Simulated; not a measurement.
WN2 under changes of volume

One of the cells (13.180 Å³/atom); the others are scaled copies at fixed shape and fractional positions:

```
W N
1.0
     1.44500    0.83427    5.46667
    -1.44500    0.83427    5.46667
     0.00000   -1.66854    5.46667
W N
1 2
Direct
  0.00000 0.00000 0.00000
  0.82300 0.82300 0.82300
  0.17700 0.17700 0.17700
```

```yaml
Program: an electronic-structure code
Functional: LDA
Potentials_or_basis: all-electron LAPW, scalar-relativistic
Cutoff: 392 eV (chosen from the basis error)
Basis_error_allowed: 0.002 eV/atom
k_mesh: 11 × 11 × 11
Occupations: fermi-dirac, width 0.05 eV
Spin: no spin polarisation
```

```tsv
volume (Å³/atom)	energy over the lowest point (meV/atom)	pressure (GPa)	largest force (eV/Å)
12.390	0.00	-22.1	0.410
12.653	38.20	-24.4	0.313
12.917	79.99	-26.4	0.227
13.180	125.01	-28.3	0.149
13.444	172.91	-29.9	0.077
13.708	223.33	-31.3	0.008
13.971	?	?	?
```

Problem. What does the run at 13.971 Å³/atom give?

Solution. Energy over the lowest point 275.96 meV/atom; pressure -32.5 GPa; largest force 0.057 eV/Å.

Worked out: A Birch-Murnaghan fit of order 3 (a polynomial in V^(-2/3)) to the other rows has no minimum within the range. It gives 275.76 meV/atom at 13.971 Å³/atom, against the run's 275.96, and -dE/dV = -32.5 GPa, against -32.5.

Energies are extrapolated to zero smearing.

The runs don't all hold the same shells in valence.

Timing: 7 timed runs behind this (LDA single point; inputs of 3 atoms) took 39 to 43 s of wall time each (median 40 s), on 2 threads of Arm Neoverse V1. Launch command: `dft run input.yaml --threads 2 --pin off --max-ram 6144MiB --backend cpu --events-out ev --progress --plain --runs-dir out`. The hosts were shared, and the program was a development build.
